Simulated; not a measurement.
**GaAs at 20 GPa: from Born charge to LO–TO splitting and polaron coupling**

The calculation used DFT PBEsol, scalar-relativistic, plane waves, PAW. Settings: 420 eV plane-wave cutoff, Γ-centred 12×12×12 mesh, fixed occupations. No spin polarisation. Phonons by linear response, acoustic sum rule imposed.

The cell, relaxed at 20 GPa:
```xyz
2
Lattice="0.0000 2.6580 2.6580 2.6580 0.0000 2.6580 2.6580 2.6580 0.0000" Properties=species:S:1:pos:R:3 pbc="T T T"
Ga    0.0000    0.0000    0.0000
As    3.9869    3.9869    3.9869
```

The real crystal has changed phase below this pressure. The run warned that the force constants aren't converged on this k mesh, so the frequencies and all that is formed from them are rough. The bands were filled as in an insulator; under compression the gap may have closed between mesh points.

Linear response gives ν_TO = 328.2 cm⁻¹, Born charges ±1.784 e (positive on Ga) and ε∞ = 11.284. The primitive cell holds 37.555 Å³, and the masses are 69.723 and 74.922 amu.

Q: Find ν_LO and the static dielectric constant.

A: The long-wave field adds a restoring force: ω_LO² − ω_TO² = Z*²e²/(ε_vac ε∞ μV). In these units ν_LO² − ν_TO² = 4.92064×10⁷ Z*²/(μ V ε∞) cm⁻², with μ = m₁m₂/(m₁ + m₂) = 36.114 amu: 10234 cm⁻². So ν_LO = √(328.2² + 10234) = 343.4 cm⁻¹, and the run gives 343.4. Lyddane–Sachs–Teller then gives ε0 = ε∞ (ν_LO/ν_TO)² = 12.36, against 12.36 in the run (it forms both from the same three quantities, so the match checks the arithmetic only). Between ν_TO and ν_LO the dielectric function is negative and an undamped crystal reflects fully: a reststrahlen band from 29.1 to 30.5 μm.

Q: What do the Clausius–Mossotti polarisability and the Szigeti charge come to?

A: With the Lorentz local field, α = (3V/4π)(ε∞ − 1)/(ε∞ + 2) = 6.94 Å³ for the pair, and e_S = 3Z*/(ε∞ + 2) = 0.40 e. The Born charge includes the electrons' response to the dipole's own local field, and e_S takes that enhancement out. The Lorentz field assumes point-like polarisable ions, a poor picture once ε∞ is this large, since the electron clouds then overlap or are shared, so both numbers are formal here.

Q: How strongly does a slow electron couple to the LO mode?

A: For one isotropic parabolic band, Fröhlich's constant is α_F = (1/ε∞ − 1/ε0) √(m* Ry/ħω_LO), with Ry = 13.606 eV, ħω_LO = 42.6 meV and m* in free-electron masses: α_F = 0.0077 × 17.88 × √m* = 0.14 √m*. The band mass isn't part of this run; for m* = 0.1, 0.3 and 1 it gives 0.04, 0.08, 0.14. In weak coupling the polaron lies α_F ħω_LO below the band edge (3 meV at m* = 0.3) with a mass m*(1 + α_F/6); past α_F of about 5 or 6 that expansion fails. A semilocal functional's ε∞ tends to be too large, which taken alone lowers α_F.

Cost: 1 run of about 1.2 core-minutes, on AMD EPYC 9R45 (Zen 5) (shared hosts).

The small LO–TO splitting and the slight rise from ε∞ to ε0 point to a lattice that is only weakly polar. Ga and As share electrons in sp³ bonds, and the modest electronegativity difference leaves a limited dipole when the sublattices move apart. The easily polarised valence electrons then screen the long-range field of that dipole. The Born charge of 1.784 e measures charge flow during the displacement, so it shouldn't be read as a static ionic charge.

The same weak polarity keeps the Fröhlich constant small: even a band mass of 1 gives only 0.14, which suggests a large, weakly dressed polaron rather than a self-trapped carrier. For electrons the single isotropic band is doubtful, however. Pressure raises the Γ minimum of zincblende GaAs relative to the X valleys, so the lowest conduction states are probably X-like, with heavier and anisotropic masses. Weak polar coupling also doesn't imply high mobility, since deformation-potential and intervalley scattering lie outside the Fröhlich constant.
